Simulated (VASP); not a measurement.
# ZrS₂, self-consistent run: which settings are enough?

ZrS₂, P-3m1 (no. 164), 3 atoms in the cell. RPBE; PAW potentials Zr_sv, S (PBE set). VASP 6.6.1.

Wanted: energy within 0.2 meV/atom; levels at the zone centre within 0.003 eV.

What the run is for: comparing ways to start.

Levels at the zone centre: counted from the valence top at that point.

POSCAR:
```
ZrS2
1.0
    3.6913825498      0.0000000000      0.0000000000
   -1.8456912749      3.1968310632      0.0000000000
    0.0000000000      0.0000000000      6.0410770100
Zr S
1 2
Direct
    0.0000000000      0.0000000000      0.0000000000
    0.3333333333      0.6666666667      0.2379099700
    0.6666666667      0.3333333333      0.7620900300
```

## How the run starts

| How the run starts | Energy less reference (meV/atom) | Levels at the zone centre, largest deviation (eV) | Time (s) |
|---|---|---|---|
| from scratch: 15 SCF iterations | 0.00 | 0.0000 | 25 |
| density of a coarse mesh (ICHARG 1): 15 + 10 SCF iterations (time of both runs) | 0.00 | 0.0002 | 25 |
| orbitals of a lower cutoff (ISTART 1): 15 + 7 SCF iterations (time of both runs) | 0.00 | 0.0000 | 31 |
| orbitals of a loose run: 10 + 5 SCF iterations (time of both runs) | 0.00 | 0.0002 | 20 |

Chosen: from scratch: 15 SCF iterations; no other choice that stays within half of the tolerance saves 30 % of the time.

The chosen settings are those of the reference run.

Values of the reference run: Levels at the zone centre: -0.0431, 0, 1.686 eV from the valence top at Gamma.

## The input

INCAR:
```
GGA      = RP             # functional
ISMEAR   = 0              # smearing method
SIGMA    = 0.03           # smearing width, eV
LWAVE    = F              # write WAVECAR
LCHARG   = F              # write CHGCAR
ISIF     = 2              # what is computed and relaxed
PREC     = Accurate       # precision mode
LASPH    = T              # aspherical terms in the spheres
LREAL    = F              # projectors in reciprocal space
ALGO     = Normal         # electronic algorithm
EDIFF    = 1E-6           # SCF threshold, eV
NELM     = 120            # most SCF steps
GGA_COMPAT= F            
ENCUT    = 400            # plane-wave cutoff, eV
EFERMI   = MIDGAP        
```

KPOINTS:
```
k-points
0
Gamma
  8 8 4
```

Commands:
```
cat potpaw_PBE.64/Zr_sv/POTCAR potpaw_PBE.64/S/POTCAR > POTCAR
mpirun -np 1 vasp_std > vasp.out
```

The chosen input took VASP 6.6.1 25 s on 1 core (Intel Xeon Platinum 8259CL @ 2.50GHz (Skylake/Cascade Lake)), a shared host.

## An input that fails: restart asked without its files

VASP's message: ERROR: charge density could not be read from file CHGCAR for ICHARG>10.

Changes against the starting input:
```
- NELM = 120
+ NELM = 60
+ ICHARG = 11
```
